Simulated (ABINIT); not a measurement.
The system is Cu3N.

```xyz
4
Lattice="3.8070 0.0000 0.0000 0.0000 3.8070 0.0000 0.0000 0.0000 3.8070" Properties=species:S:1:pos:R:3 pbc="T T T"
Cu    0.0000    0.0000    1.9035
Cu    0.0000    1.9035    0.0000
Cu    1.9035    0.0000    0.0000
N     0.0000    0.0000    0.0000
```

Base run:

* Program: ABINIT 10.8.3 (patched build)
* Functional: LDA
* Potentials or basis: JTH PAW LDA v2.0
* Cutoff: 680 eV
* k mesh: 4 × 4 × 4
* Occupations: fermi-dirac, width 0.05 eV
* Spin: no spin polarisation

Its results: band gap on the k mesh 0.15 eV, indirect (least direct gap 0.68 eV).

**Question.** After a change of settings the same cell gave: band gap on the k mesh 0.72 eV, indirect (least direct gap 1.12 eV). Which change was it?
A. functional from LDA to PBE; potentials or basis from JTH PAW LDA v2.0 to JTH PAW PBE v2.0
B. k mesh from 4 × 4 × 4 to 7 × 7 × 7
C. k mesh from 4 × 4 × 4 to 9 × 9 × 9

**Answer.** C.

Caveats: an odd mesh through Γ misses points on the zone boundary, where band edges often lie (some runs).

Wall times with 4 atoms in the input: PBE single point, 44 s; LDA single point (2 runs), 39 s to 2.7 min each; LDA band structure, 3.3 min. They ran on one thread of Arm Neoverse V1. Launch command: `abinit run.abi > log 2>&1`. The times give a sense of scale, and aren't a controlled comparison. The hosts were shared with other jobs.
